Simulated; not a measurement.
# WSeS: a series of runs

Runs on WSeS. Level: PBEsol. Tasks: relaxation of the atoms.

Everything below comes from runs of the program. Logs are shortened: lines on timing, memory, paths and dates and some standing lists are left out, and cuts for length are marked.

**1. The slab as given**

The cell holds a slab with vacuum, 6 atoms: a = 3.248 Å, b = 3.304 Å, c = 22.773 Å, α = 90.00°, β = 90.00°, γ = 121.71°.

**2. Relaxation of the atoms, PBEsol, 34.66 Å³/atom**

Input file input.yaml:

```yaml
crystal:
  lattice:
    - [3.2478306547, -0.0649566131, 0.0]
    - [-1.6801694045, 2.8451821607, 0.0]
    - [0.0, 0.0, 22.77338267]
  atoms:
    - { symbol: W, position: [0.3333333333, 0.6666666667, 0.4513228] }
    - { symbol: W, position: [0.0, 0.0, 0.15054715] }
    - { symbol: Se, position: [0.0, 0.0, 0.37720394] }
    - { symbol: Se, position: [0.0, 0.0, 0.52538137] }
    - { symbol: S, position: [0.3333333333, 0.6666666667, 0.21810246] }
    - { symbol: S, position: [0.3333333333, 0.6666666667, 0.08304627] }
hamiltonian:
  xc: pbesol
  pseudopotentials: { kind: paw }
kpoints:
  mp_grid: { grid: [8, 8, 1] }
scf:
  occupations: { method: fermi_dirac, width: 0.05 }
output:
  forces: true
  stress: true
  eigenvalues: true
relax:
  f_tol: 0.01
  max_steps: 40
```

Potentials or basis: built-in PAW.

Launch:

```sh
> dft run input.yaml --threads 2 --pin off --max-ram 5632MiB --backend cpu --events-out ev --progress --plain --runs-dir out
```

The program printed:

```text
Warning: output.stress: scf.convergence.dr2_threshold = 1e-7 eV (the SCF's general default) is looser than the 6e-10 eV advised for a printed stress (1e-10 eV for each atom of the cell: 6). What an SCF threshold leaves in a stress goes as its square root, and in the free energy as the threshold itself, and one threshold admits the most on a small cell: of the crystals measured, under no hybrid functional and no lock of the moments, on runs that ended without the residual-converged pass, on stresses that held no estimate of that error, the worst erred by over 100 MPa in a component at 1e-7 eV an atom and by under 5 at 1e-10. Every solve of this run answers to scf.convergence.dr2_threshold, and the tensor of one is reported: a single SCF on the reported geometry and on this run's grids (its basis.xc_grid and basis.ecutrho_ratio typed), with scf.convergence.dr2_threshold at 6e-10 eV or tighter, prints it and tightens no other solve. Else set scf.convergence.dr2_threshold to 6e-10 eV or tighter. The threshold is an SCF's pass mark: one that does not reach it within its budget of iterations ends unconverged, or closes short of it on a stop that the run arms, and scf.convergence.dr2_threshold's page says what that costs each kind of run
Warning: RAYON_NUM_THREADS=2 ignored (pool sized by the plan → 2); use --threads N
Engine: dft, x86_64-unknown-linux-gnu
Pseudopotentials: kind: paw
Pseudopotential: W, paw, valence charge 14, recommended cutoff 420 eV (normal), W.paw
Pseudopotential: Se, paw, valence charge 16, recommended cutoff 420 eV (normal), Se.paw
Pseudopotential: S, paw, valence charge 6, recommended cutoff 420 eV (normal), S.paw
Functional definition: PBEsol
  exchange = pbesol_x
  correlation = pbesol_c
Crystal: 6 atoms, lattice volume = 207.956 Å³
Basis set: ecut = 420 eV, 4137 PW (Γ), exchange–correlation on 48×48×320 points (8 copies of the dense FFT grid, shifted against one another)
Bands: 44, of which v1, the nominal top of the filled ones, is band 36 counted from 1 (35 counted from 0)
Symmetry: 1 space group operations
Space group: P1 (ITA 1), of the structure as read, at distance tolerance 5.9e-5 Å
k-points: 34 of 64 (time reversal used)
Non-local potential: W, projectors of the file, l = 0: 3, l = 1: 2, l = 2: 2, l = 3: 1
Non-local potential: Se, projectors of the file, l = 0: 2, l = 1: 2, l = 2: 3, l = 3: 1
Non-local potential: S, projectors of the file, l = 0: 2, l = 1: 2, l = 2: 2
PAW form: soft (Blöchl's): semilocal exchange-correlation on the pseudo side does not see the compensation charge
PAW frozen core: W, regenerated for the run's functional, and the local potential with it (the file was generated under x = pbe(κ = 0.804, μ = 0.2195149727645171), c = pbe(β = 0.06672455060314922))
PAW frozen core: Se, regenerated for the run's functional, and the local potential with it (the file was generated under x = pbe(κ = 0.804, μ = 0.2195149727645171), c = pbe(β = 0.06672455060314922))
PAW frozen core: S, regenerated for the run's functional, and the local potential with it (the file was generated under x = pbe(κ = 0.804, μ = 0.2195149727645171), c = pbe(β = 0.06672455060314922))
PAW one-centre angular grid: W, 590 points (default); XC on 64 Gauss nodes
PAW one-centre angular grid: Se, 590 points (default); XC on 64 Gauss nodes
PAW one-centre angular grid: S, 110 points (default); XC on 64 Gauss nodes
Initial density: superposition of atomic densities (neutral atoms: chi_scale 0, normalization atom), corrected by the library's trained network
Initial wavefunctions: pseudopotential atomic-orbital guess
Functional: x = pbesol(κ = 0.804, μ = 0.12345679012345678), c = pbesol(β = 0.046)
SCF iter   1: F=—  HF=-33135.659793 eV  |F-HF|=—  |Δ(HF+E_count)|=         —  Δρ=5.48e-3  dr2=1.28e-1  ethr=1.77e-3  ⟨swp⟩=9.0  Hψ=6747  notcnv=0  defer=2
preconditioner: auto → Resta (q_TF=auto, 2.286 Å⁻¹)  ε∞=4.3  [insulator: Δε(μ)=1.173 eV  Ē_g=8.452 eV  σ=0.050 eV  W_gap=1.00  n_scr=34 (ndim 8)  ℏωp=15.4 eV  f_vac=0.434  D(μ)=0.00/eV (n_scr^D=0)  ε∞_Penn≈4.3  vacuum switching on, ρ_ref=5.2e-3 e/Å³]
SCF iter   2: F=—  HF=-33135.649282 eV  |F-HF|=—  |Δ(HF+E_count)|=   1.05e-2  Δρ=2.62e-3  dr2=1.80e-2  ethr=1.78e-4  ⟨swp⟩=3.0  Hψ=2643  notcnv=0  defer=60
SCF iter   3: F=—  HF=-33135.649027 eV  |F-HF|=—  |Δ(HF+E_count)|=   2.55e-4  Δρ=1.44e-3  dr2=2.58e-3  ethr=2.49e-5  ⟨swp⟩=2.0  Hψ=1916  notcnv=0  defer=60
SCF iter   4: F=—  HF=-33135.650650 eV  |F-HF|=—  |Δ(HF+E_count)|=   1.62e-3  Δρ=4.54e-4  dr2=1.61e-3  ethr=3.59e-6  ⟨swp⟩=2.1  Hψ=2321  notcnv=0  defer=60
SCF iter   5: F=—  HF=-33135.650466 eV  |F-HF|=—  |Δ(HF+E_count)|=   1.85e-4  Δρ=1.30e-4  dr2=6.21e-5  ethr=2.24e-6  ⟨swp⟩=2.0  Hψ=1705  notcnv=0  defer=60
SCF iter   6: F=—  HF=-33135.650489 eV  |F-HF|=—  |Δ(HF+E_count)|=   2.36e-5  Δρ=5.33e-5  dr2=3.72e-5  ethr=8.63e-8  ⟨swp⟩=3.3  Hψ=3167  notcnv=0  defer=60
SCF iter   7: F=—  HF=-33135.650487 eV  |F-HF|=—  |Δ(HF+E_count)|=   2.60e-6  Δρ=3.28e-5  dr2=4.36e-6  ethr=5.17e-8  ⟨swp⟩=2.0  Hψ=1758  notcnv=0  defer=60
[... 32 lines left out ...]
preconditioner: auto → Resta (q_TF=auto, 2.286 Å⁻¹)  ε∞=4.3  [insulator: Δε(μ)=1.089 eV  Ē_g=8.521 eV  σ=0.050 eV  W_gap=1.00  n_scr=34 (ndim 8)  ℏωp=15.4 eV  f_vac=0.442  D(μ)=0.00/eV (n_scr^D=0)  ε∞_Penn≈4.3  vacuum switching on, ρ_ref=5.3e-3 e/Å³]
SCF iter   2: F=—  HF=-33135.664967 eV  |F-HF|=—  |Δ(HF+E_count)|=   3.02e-4  Δρ=4.36e-4  dr2=3.37e-4  ethr=1.70e-6  ⟨swp⟩=2.0  Hψ=2208  notcnv=0  defer=60
SCF iter   3: F=—  HF=-33135.664930 eV  |F-HF|=—  |Δ(HF+E_count)|=   3.70e-5  Δρ=2.39e-4  dr2=1.24e-4  ethr=4.69e-7  ⟨swp⟩=2.0  Hψ=1804  notcnv=0  defer=60
SCF iter   4: F=—  HF=-33135.664919 eV  |F-HF|=—  |Δ(HF+E_count)|=   1.14e-5  Δρ=2.67e-5  dr2=4.00e-6  ethr=1.72e-7  ⟨swp⟩=2.0  Hψ=1834  notcnv=0  defer=60
SCF iter   5: F=-33135.664917 eV  HF=-33135.664919 eV  |F-HF|=1.69e-6  |Δ(HF+E_count)|=   3.09e-8  Δρ=1.59e-5  dr2=2.03e-6  ethr=2.98e-9  ⟨swp⟩=12.0  Hψ=7456  notcnv=0
SCF 4 converged in 5 iterations: F = -33135.664917 eV  dr2 = 2.03e-6
relax step   4: F+E_penalty+E_count = -33135.66491727 eV  Δ(F+E_penalty+E_count) = -4.709e-4 eV  max|allowed force component| = 3.746e-3 eV/Å  Δτ_max = 0.0130 Å  (5 SCF iters, dr2 threshold 2.15e-6 eV, accepted)
iter 1 solved again at ethr=2.83e-9 eV; its pass at ethr=3.10e-3 eV (dr2=2.04e-6 eV) is discarded
SCF iter   1: F=—  HF=-33135.664939 eV  |F-HF|=—  |Δ(HF+E_count)|=         —  Δρ=1.59e-5  dr2=2.04e-6  ethr=2.83e-9  ⟨swp⟩=1.0  Hψ=3808  notcnv=0
preconditioner: auto → Resta (q_TF=auto, 2.286 Å⁻¹)  ε∞=4.3  [insulator: Δε(μ)=1.087 eV  Ē_g=8.520 eV  σ=0.050 eV  W_gap=1.00  n_scr=34 (ndim 8)  ℏωp=15.4 eV  f_vac=0.442  D(μ)=0.00/eV (n_scr^D=0)  ε∞_Penn≈4.3  vacuum switching on, ρ_ref=5.3e-3 e/Å³]
SCF iter   2: F=—  HF=-33135.664919 eV  |F-HF|=—  |Δ(HF+E_count)|=   1.99e-5  Δρ=6.84e-6  dr2=3.34e-7  ethr=2.83e-9  ⟨swp⟩=2.3  Hψ=2051  notcnv=0
SCF iter   3: F=-33135.664919 eV  HF=-33135.664919 eV  |F-HF|=5.16e-8  |Δ(HF+E_count)|=   7.65e-9  Δρ=4.21e-6  dr2=8.93e-8  ethr=1.39e-10  ⟨swp⟩=5.9  Hψ=5518  notcnv=0
SCF 5 converged in 3 iterations: F = -33135.664919 eV  dr2 = 8.93e-8
relax step   5: F+E_penalty+E_count = -33135.66491881 eV  Δ(F+E_penalty+E_count) = -1.537e-6 eV  max|allowed force component| = 3.996e-3 eV/Å  Δτ_max = 0.0000 Å  (3 SCF iters, accepted)
SCF iter   1: F=—  HF=-33135.665299 eV  |F-HF|=—  |Δ(HF+E_count)|=         —  Δρ=9.35e-4  dr2=1.52e-3  ethr=1.90e-5  ⟨swp⟩=2.9  Hψ=3098  notcnv=0  defer=60
preconditioner: auto → Resta (q_TF=auto, 2.286 Å⁻¹)  ε∞=4.3  [insulator: Δε(μ)=1.077 eV  Ē_g=8.522 eV  σ=0.050 eV  W_gap=1.00  n_scr=34 (ndim 8)  ℏωp=15.4 eV  f_vac=0.442  D(μ)=0.00/eV (n_scr^D=0)  ε∞_Penn≈4.3  vacuum switching on, ρ_ref=5.3e-3 e/Å³]
SCF iter   2: F=—  HF=-33135.665095 eV  |F-HF|=—  |Δ(HF+E_count)|=   2.04e-4  Δρ=4.55e-4  dr2=4.17e-4  ethr=2.11e-6  ⟨swp⟩=1.8  Hψ=2081  notcnv=0  defer=60
SCF iter   3: F=—  HF=-33135.665052 eV  |F-HF|=—  |Δ(HF+E_count)|=   4.35e-5  Δρ=2.61e-4  dr2=1.63e-4  ethr=5.79e-7  ⟨swp⟩=2.0  Hψ=1782  notcnv=0  defer=60
SCF iter   4: F=—  HF=-33135.665037 eV  |F-HF|=—  |Δ(HF+E_count)|=   1.43e-5  Δρ=3.01e-5  dr2=4.07e-6  ethr=2.26e-7  ⟨swp⟩=2.0  Hψ=1810  notcnv=0  defer=60
SCF iter   5: F=—  HF=-33135.664924 eV  |F-HF|=—  |Δ(HF+E_count)|=   1.13e-4  Δρ=1.49e-5  dr2=2.44e-6  ethr=5.65e-9  ⟨swp⟩=3.1  Hψ=2799  notcnv=0  defer=60
SCF iter   6: F=—  HF=-33135.664924 eV  |F-HF|=—  |Δ(HF+E_count)|=   2.32e-7  Δρ=5.06e-6  dr2=1.60e-7  ethr=3.38e-9  ⟨swp⟩=2.0  Hψ=1717  notcnv=0  defer=60
SCF iter   7: F=-33135.664924 eV  HF=-33135.664924 eV  |F-HF|=1.16e-8  |Δ(HF+E_count)|=   5.99e-8  Δρ=2.23e-6  dr2=3.77e-8  ethr=1.39e-10  ⟨swp⟩=11.1  Hψ=7038  notcnv=0
SCF 6 converged in 7 iterations: F = -33135.664924 eV  dr2 = 3.77e-8
relax step   6: F+E_penalty+E_count = -33135.66492390 eV  Δ(F+E_penalty+E_count) = -5.087e-6 eV  max|allowed force component| = 4.701e-3 eV/Å  Δτ_max = 0.0123 Å  (7 SCF iters, accepted)
SCF converged after 7 iterations
Free energy (F): -33135.664924 eV
Harris-Foulkes:  -33135.664924 eV  (|F-HF|=1.16e-8)
Internal energy: -33135.664922 eV  (E = F + TS)
E sigma→0 (E₀):  -33135.664923 eV
Entropy (-TS):   -0.000002 eV (-0.000 meV/atom)
Fermi energy:    4.792108 eV
--- Per-component energies (eV) ---
  E_band       = -1602.945199
  E_kinetic    = 1354.338981
  E_local      = -55384.122439  (includes V_loc(G=0)·N_el)
  E_nonlocal   = -1120.844675
  E_hartree    = 27113.631272
  E_xc         = -930.656460
  E_vxc        = -849.894493  (∫ρ·V_xc dr)
  E_paw        = -21776.640288  (= ΣΔE_a)
  E_vpaw       = 170.272733  (= ΣTr[D̂ρ^β])
  E_aug_tail   = -0.001332  (compensation charges beyond the density's cutoff)
  E_ewald      = 17606.045634
  E_core_change = 2.584384  (= ΣΔE_core)
  E_smearing   = -0.000002  (= −TS)
  E_closure    = 0.000000  (closes the sum)
  Σ components = -33135.664924   (vs F -33135.664924, Δ=0.00e0)
--- Forces (eV/Å), atoms counted from 1 ---
  atom   1  W      0.00470098     0.00041521     0.00084062
  atom   2  W     -0.00298552    -0.00017725    -0.00096311
  atom   3  Se    -0.00241887    -0.00019461     0.00010612
  atom   4  Se    -0.00208931    -0.00018540     0.00138116
  atom   5  S      0.00157458     0.00007484    -0.00042394
  atom   6  S      0.00121986     0.00006719    -0.00098054
  max |Σ_I F_I| component: 3.97e-5 eV/Å
--- Stress (GPa, compression-positive) ---
       -1.778856       1.817390       0.001796
        1.817390      -1.639194       0.000195
        0.001796       0.000195       0.013834
  P = ⅓ Tr σ = -1.1347 GPa (-11.347 kbar)
--- Band table (eV; the first three rows and the last of 34) ---
  k-point 0: bands = ["-70.3174", "-69.5294", "-43.2329", "-43.2320", "-43.2239", "-43.2231", "-43.2036", "-43.2024", "-43.1915", "-43.1910", "-43.1902", "-43.1774", "-34.5588", "-34.4978", "-34.4358", "-33.8492", "-33.7017", "-33.6323", "-10.9934", "-10.6524", "-9.4181", "-9.2067", "-2.6424", "-1.9942", "0.3722", "0.7979", "1.3724", "1.6993", "1.8056", "1.9539", "2.2758", "2.4243", "3.0563", "3.3772", "3.6773", "4.2660", "6.2806", "6.4699", "6.5018", "6.8569", "7.3294", "7.3924", "7.5655", "7.8211"]
  k-point 1: bands = ["-70.3155", "-69.5275", "-43.2325", "-43.2316", "-43.2236", "-43.2227", "-43.2038", "-43.2026", "-43.1917", "-43.1906", "-43.1904", "-43.1770", "-34.5514", "-34.5222", "-34.4627", "-33.8408", "-33.7254", "-33.6590", "-10.7558", "-10.4056", "-9.2973", "-9.1207", "-2.3645", "-1.6907", "-0.0147", "0.7890", "0.8407", "1.3256", "1.4638", "1.5463", "2.3013", "2.4256", "2.8114", "3.1910", "3.5997", "3.9575", "6.2203", "6.2749", "6.5144", "6.7928", "6.8342", "7.0730", "7.3377", "7.8189"]
  k-point 2: bands = ["-70.3109", "-69.5229", "-43.2325", "-43.2299", "-43.2235", "-43.2209", "-43.2043", "-43.2031", "-43.1922", "-43.1909", "-43.1897", "-43.1761", "-34.6077", "-34.5334", "-34.4996", "-33.8204", "-33.8073", "-33.6974", "-10.1292", "-9.7400", "-9.0039", "-8.8662", "-1.8297", "-1.0881", "-0.8560", "-0.1385", "0.0516", "0.5819", "0.8285", "1.3814", "2.0892", "2.1461", "2.6695", "2.8269", "2.9299", "3.3271", "5.9612", "6.1234", "6.3883", "6.7174", "6.8373", "7.3349", "7.6395", "8.4400"]
  k-point 33: bands = ["-70.3062", "-69.5182", "-43.2327", "-43.2276", "-43.2237", "-43.2187", "-43.2054", "-43.2030", "-43.1932", "-43.1908", "-43.1887", "-43.1750", "-34.7518", "-34.5125", "-34.4940", "-33.9517", "-33.7960", "-33.6895", "-9.1108", "-8.7182", "-8.5857", "-8.4167", "-2.7942", "-2.2718", "-1.2926", "-1.0299", "-0.7065", "0.0426", "0.3888", "1.6157", "1.6733", "1.9597", "2.3821", "2.6737", "3.1474", "3.8190", "6.1443", "6.6291", "6.8863", "7.2241", "7.6372", "8.2473", "8.3899", "8.5879"]
--- Relaxed structure (6 steps of the walk, 6 accepted, 0 SCFs on fresh bases) ---
  F+E_penalty+E_count = -33135.66492390 eV   max|allowed force component| = 4.701e-3 eV/Å
  atoms:
    - { symbol: W, position: [0.3333944804468727, 0.6667954162012715, 0.4419416408157525] }
    - { symbol: W, position: [-0.000737507870997268, -9.791139049531583e-5, 0.1599240267490774] }
    - { symbol: Se, position: [0.005179309398150243, 0.00046681234301040734, 0.3680640580116545] }
    - { symbol: Se, position: [0.005193298754337152, 0.00046900933435136473, 0.5157453067004029] }
    - { symbol: S, position: [0.3284942334973461, 0.6661856057436857, 0.22721030144148693] }
    - { symbol: S, position: [0.3284761856742908, 0.6661810678681761, 0.09271865628162526] }
```

Run time: 53 s. Hardware: 2 threads of AMD EPYC 7R13 (Zen 3), shared host; peak memory 0.67 GiB.

Results:

```
Free energy                  : -33135.6649 eV
Energy gained by relaxing    : 2.4 meV/atom
Ionic steps                  : 6
Largest force after relaxing : 0.005 eV/Å
Band gap on the k mesh       : 1.08 eV, indirect (least direct gap 1.18 eV)
```

Caveat: spin-orbit coupling is left out, which moves the levels of the heavy elements; the PAW data sets come from PBE, with cores solved anew for the run's functional, which leaves a small shift of forces and pressure; without dispersion, layers of such crystals drift apart on relaxing, which shifts levels and gaps; volumes and pressures include the vacuum; the thresholds are loose for stress.

**3. Relaxation of the atoms, PBEsol, 34.67 Å³/atom**

input.yaml, as its differences from that of step 2:

```diff
@@ -2,4 +2,4 @@
   lattice:
-    - [3.2478306547, -0.0649566131, 0.0]
-    - [-1.6801694045, 2.8451821607, 0.0]
+    - [3.2478306547, -0.0324783065, 0.0]
+    - [-1.6520423659, 2.8289430075, 0.0]
     - [0.0, 0.0, 22.77338267]
```

Potentials or basis: built-in PAW.

Launch:

```sh
> dft run input.yaml --threads 2 --pin off --max-ram 5632MiB --backend cpu --events-out ev --progress --plain --runs-dir out
```

Run time: 49 s. Hardware: 2 threads of AMD EPYC 7R13 (Zen 3), shared host; peak memory 0.68 GiB.

The run converged. Its results:

```yaml
Free_energy: -33135.6997 eV
Energy_gained_by_relaxing: 1.9 meV/atom
Ionic_steps: 5
Largest_force_after_relaxing: 0.006 eV/Å
Band_gap_on_the_k_mesh: 1.10 eV, indirect (least direct gap 1.21 eV)
```

Caveat: spin-orbit coupling is left out, which moves the levels of the heavy elements; the PAW data sets come from PBE, with cores solved anew for the run's functional, which leaves a small shift of forces and pressure; without dispersion, layers of such crystals drift apart on relaxing, which shifts levels and gaps; volumes and pressures include the vacuum; the thresholds are loose for stress.
